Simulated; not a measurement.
# Al2O3 (R-3): notebook, part 2 of 2

Earlier steps stand in the parts before.

## (6) Band structure, r2SCAN

input.yaml reads:

```yaml
crystal:
  lattice:
    - [2.3988000139, 1.3849478338, 4.4627087]
    - [-2.3988000139, 1.3849478338, 4.4627087]
    - [0.0, -2.7698956675, 4.4627087]
  atoms:
    - { symbol: Al, position: [0.69319815, 0.69319815, 0.69319815] }
    - { symbol: Al, position: [0.30680185, 0.30680185, 0.30680185] }
    - { symbol: Al, position: [0.5, 0.5, 0.5] }
    - { symbol: Al, position: [0.0, 0.0, 0.0] }
    - { symbol: O, position: [0.10797252, 0.39603771, 0.72036147] }
    - { symbol: O, position: [0.27963853, 0.89202748, 0.60396229] }
    - { symbol: O, position: [0.60396229, 0.27963853, 0.89202748] }
    - { symbol: O, position: [0.39603771, 0.72036147, 0.10797252] }
    - { symbol: O, position: [0.72036147, 0.10797252, 0.39603771] }
    - { symbol: O, position: [0.89202748, 0.60396229, 0.27963853] }
hamiltonian:
  xc: r2scan
  pseudopotentials: { kind: paw }
kpoints:
  mp_grid: { grid: [5, 5, 5] }
  band_path:
    path:
      - [[0.0, 0.0, 0.0], [0.5, 0.0, 0.0], [0.5, 0.2308730922, -0.2308730922]]
      - [[0.7691269078, 0.5, 0.2308730922], [0.5, 0.5, 0.5], [0.0, 0.0, 0.0], [0.3654365461, 0.0, -0.3654365461]]
      - [[0.6345634539, 0.3654365461, 0.0], [0.5, 0.5, 0.0], [0.6345634539, 0.6345634539, 0.2308730922], [0.5, 0.5, 0.5]]
      - [[0.5, 0.0, 0.0], [0.7691269078, 0.3654365461, 0.3654365461]]
    npoints: 10
scf:
  occupations: { method: fermi_dirac, width: 0.05 }
  n_extra_bands: 25
output:
  forces: true
  stress: true
  eigenvalues: true
  fatbands: true
  write_density: true
  write_potential: true
  elf: true
  volumetric_format: npy
```

Potentials or basis: built-in PAW.

The run is started by

```
$ dft run input.yaml --threads 4 --pin off --max-ram 11264MiB --backend cpu --events-out ev --progress --plain --runs-dir out
```

Log:

```text
Warning: RAYON_NUM_THREADS=4 ignored (pool sized by the plan → 4); use --threads N
[... 80 lines left out ...]
  k-point 1: bands = ["-13.4043", "-11.4023", "-11.1428", "-11.1216", "-10.8296", "-10.7749", "0.0349", "0.7767", "1.2410", "1.3955", "1.8547", "2.5852", "2.6227", "3.9405", "4.3185", "4.6269", "4.8163", "5.3102", "5.3610", "5.5750", "5.6442", "6.1556", "6.4746", "6.5342", "14.3282", "17.1080", "17.8553", "18.5817", "18.9752", "19.4062", "19.9700", "20.2273", "20.7163", "21.2400", "21.3818", "22.0594", "22.1822", "22.3229", "22.7612", "23.3555", "23.7625", "24.3591", "24.8029", "25.3293", "25.5827", "26.3142", "27.3537", "27.8146", "28.6758"]
  k-point 2: bands = ["-12.8830", "-12.0513", "-11.2623", "-11.0922", "-10.8242", "-10.7644", "0.2236", "0.4186", "1.5948", "1.7355", "2.1244", "2.7906", "3.5785", "3.7943", "4.0399", "4.2656", "4.8021", "5.0218", "5.3463", "5.4290", "5.6599", "5.7896", "6.3357", "6.3821", "15.9331", "17.0518", "17.3313", "17.5975", "18.9597", "19.3351", "19.4976", "19.9963", "20.3048", "20.5182", "21.2763", "21.6412", "22.2945", "22.8371", "23.0537", "23.2197", "23.6612", "23.8668", "24.8554", "25.2759", "25.9854", "26.4912", "26.9854", "27.6925", "28.7478"]
  k-point 22: bands = ["-13.0351", "-11.8289", "-11.3104", "-11.1913", "-10.7906", "-10.7250", "0.5205", "1.0205", "1.6590", "1.8670", "2.5279", "2.5645", "3.0101", "3.5677", "3.9600", "4.1276", "4.4898", "4.8518", "5.2438", "5.3702", "5.4835", "5.6273", "6.1707", "6.3888", "16.1783", "16.5280", "18.1667", "18.5579", "19.1386", "19.5688", "19.7331", "20.2163", "20.6072", "20.7087", "20.9408", "22.0997", "22.2523", "22.6870", "22.8132", "23.2401", "23.8847", "23.9788", "24.1781", "24.5642", "25.0163", "25.6946", "27.9808", "28.1471", "29.4694"]
```

It took 14 s on 4 threads of Arm Neoverse V1, shared host; peak memory 0.73 GiB.

What came out:

```
Free energy             : -5589.8388 eV
Pressure                : 0.8 GPa
Largest force           : 0.043 eV/Å
Band gap on the k mesh  : 6.94 eV, indirect (least direct gap 6.95 eV)
Band gap along the path : 6.93 eV, indirect (least direct gap 6.95 eV)
```

Forces on the atoms (eV/Å):
```
Al   0.000  0.000  0.017
Al   0.000  0.000 -0.017
Al   0.000  0.000  0.000
Al   0.000  0.000  0.000
O   -0.020 -0.022  0.031
O   -0.029  0.006 -0.031
O    0.010 -0.028 -0.031
O   -0.010  0.028  0.031
O    0.029 -0.006  0.031
O    0.020  0.022 -0.031
```

Stress tensor (GPa, compression positive):
```
0.76 0.00 0.00
0.00 0.76 0.00
0.00 0.00 0.85
```

Levels at the corners of the path, in eV from the valence-band top:
| point | band 22 | band 23 | band 24 | band 25 | band 26 | band 27 |
| --- | --- | --- | --- | --- | --- | --- |
| Γ | -0.05 | -0.03 | -0.03 | 6.93 | 9.99 | 12.00 |
| L | -0.90 | -0.24 | -0.24 | 10.03 | 10.15 | 10.52 |
| B1 | -0.80 | -0.53 | -0.32 | 10.14 | 10.38 | 10.87 |
| B | -0.80 | -0.53 | -0.32 | 10.14 | 10.38 | 10.87 |
| Z | -0.84 | -0.08 | -0.08 | 9.24 | 9.26 | 11.71 |
| Γ | -0.05 | -0.03 | -0.03 | 6.93 | 9.99 | 12.00 |
| X | -0.73 | -0.46 | -0.33 | 9.89 | 10.41 | 10.75 |
| Q | -0.73 | -0.46 | -0.33 | 9.89 | 10.41 | 10.75 |
| F | -0.77 | -0.45 | -0.41 | 10.23 | 10.31 | 11.04 |
| P1 | -0.76 | -0.62 | -0.34 | 10.40 | 10.43 | 10.92 |
| Z | -0.84 | -0.08 | -0.08 | 9.24 | 9.26 | 11.71 |
| L | -0.90 | -0.24 | -0.24 | 10.03 | 10.15 | 10.52 |
| P | -0.76 | -0.62 | -0.34 | 10.40 | 10.43 | 10.92 |

Caveat: the PAW data sets come from PBE, with cores solved anew for the run's functional, which leaves a small shift of forces and pressure. r2SCAN opens gaps a little over a GGA but as a rule still falls short of measured ones.

## (7) Summary

| level | cutoff (eV) | gap on the mesh (eV) | pressure (GPa) | largest force (eV/Å) |
| --- | --- | --- | --- | --- |
| PBEsol | 420 | 5.96 | 2.8 | 0.15 |
| RPBE | 420 | 6.20 | 13.0 | 0.36 |
| revPBE | 420 | 6.17 | 11.8 | 0.33 |
| BLYP | 420 | 6.30 | 11.6 | 0.23 |
| r2SCAN | 500 | 6.94 | 0.8 | 0.04 |

Alike in all rows: task band structure; potentials or basis built-in PAW; no spin polarisation; cell as given; k mesh 5 × 5 × 5; smearing fermi-dirac 0.05 eV.

On the cell as given the gap runs from 5.95 eV (PBEsol) to 6.93 eV (r2SCAN). The pressure there spans 0.8 GPa (r2SCAN) to 13.0 GPa (RPBE); a positive pressure means that this level wants a larger cell, a negative one a smaller.

Caveats: the PAW data sets come from PBE, with cores solved anew for the run's functional, which leaves a small shift of forces and pressure.

Total energies depend on the potentials used, so only differences within one code and one set of settings carry meaning.
